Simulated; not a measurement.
One structure, 3 elements: TiH2, ZrH2, HfH2

Plane-wave DFT with scalar-relativistic PAW potentials, cutoff 500 eV, Γ-centred meshes chosen by cell and gap, Gaussian smearing with energies taken to zero width. Every cell was relaxed (cell and atoms) in a run of its own, within the symmetry of its start. Functional: r2SCAN.

All members share space group I4/mmm and the same sites; only the element on one set of sites changes (Ti, Zr, Hf). Members needn't be the stable form of their composition. Energies over the elements, where given, are against the elements' standard states in the same functional (H₂, N₂, O₂ and halogens uncorrected, Hg as a solid). The first member:

Space group I4/mmm (No. 139). a = 3.195 Å, b = 3.195 Å, c = 4.174 Å, α = 90.00°, β = 90.00°, γ = 90.00°
```json
{"atom": "Ti", "site": "2a", "symmetry": "4/mmm", "x": "0.0000", "y": "0.0000", "z": "0.0000"}
{"atom": "H", "site": "4d", "symmetry": "-4m2", "x": "0.0000", "y": "0.5000", "z": "0.2500"}
```

| compound | V (Å³/atom) | a (Å) | c (Å) | energy over elements (eV/atom) |
| --- | --- | --- | --- | --- |
| TiH2 | 7.10 | 3.195 | 4.174 | -0.550 |
| HfH2 | 8.62 | 3.465 | 4.307 | -0.534 |

Q: Predict the member with Zr.

A: V (Å³/atom) 9.16, a (Å) 3.522, c (Å) 4.430, energy over elements (eV/atom) -0.637. Interpolating linearly in period between Ti and Hf would give 7.86 Å³/atom (14.2 % too small), with -0.542 eV/atom over the elements. Over the whole series the volume has no steady trend down the group (least for Ti); all are metallic on the mesh; binding against the elements is strongest for Zr. Hf is no larger than Zr here (8.62 against 9.16 Å³/atom), as one expects from the lanthanide contraction and relativistic shrinking of 6s.

Spin-orbit coupling is left out, which matters for the bands of heavy elements.

Cost: 7 timed runs behind this (inputs of 2 to 3 atoms) needed 15 to 68 s of wall time each (median 43 s), on 1 to 4 threads of Arm Neoverse V2 or Intel Xeon Platinum 8488C (Sapphire Rapids), where recorded. Some hosts were shared with other jobs. The program was a development build.
